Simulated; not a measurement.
A run of the program is set up as follows.

Contents of input.yaml:

```yaml
crystal:
  lattice:
    - [3.36325, -2.32255, 0.0]
    - [3.36325, 2.32255, 0.0]
    - [0.0, 0.0, 8.7023]
  atoms:
    - { symbol: Br, position: [0.3651, 0.6349, 0.3901] }
    - { symbol: Br, position: [0.1349, 0.8651, 0.8901] }
    - { symbol: Br, position: [0.6349, 0.3651, 0.6099] }
    - { symbol: Br, position: [0.8651, 0.1349, 0.1099] }
hamiltonian:
  xc: pbesol
  pseudopotentials: { kind: paw }
kpoints:
  mp_grid: { grid: [7, 7, 3] }
scf:
  occupations: { method: fermi_dirac, width: 0.05 }
output:
  forces: true
  stress: true
  eigenvalues: true
  write_density: true
  write_potential: true
  elf: true
  volumetric_format: npy
relax:
  f_tol: 0.01
  max_steps: 40
  cell: { stress_tol: 0.05, p_target: 10.0 }
```

Potentials or basis: built-in PAW.

Command:

```sh
$ dft run input.yaml --threads 2 --pin off --max-ram 5632MiB --backend cpu --events-out ev --progress --plain --runs-dir out
```

(1) Predict the band gap on the k mesh.

(2) What does it give for the space group after relaxing (to 0.05 Å)?

(3) Predict the relaxed cell.

(4) Estimate the relaxed volume.

## Answers

(1) 0.90 eV, indirect (least direct gap 1.41 eV).

(2) Cmce (No. 64).

(3) a = 3.455 Å, b = 3.455 Å, c = 8.162 Å, α = 90.00°, β = 90.00°, γ = 65.21°.

(4) 22.11 Å³/atom.

Caveat: the volume moved by over 15 %; odd divisions of the mesh miss points on the zone boundary, where band edges often lie, so the gap on the mesh can be too wide; the plane-wave basis is chosen anew once the cell has moved, so the energies of steps on either side of that aren't comparable; the PAW data sets come from PBE, with cores solved anew for the run's functional, which leaves a small shift of forces and pressure.

The PBEsol cell relaxation behind this (4 atoms in its input) needed 27 s (wall time) on 2 threads of Arm Neoverse V2, with a peak memory of 0.4 GiB. The host was shared, and the program was a development build.
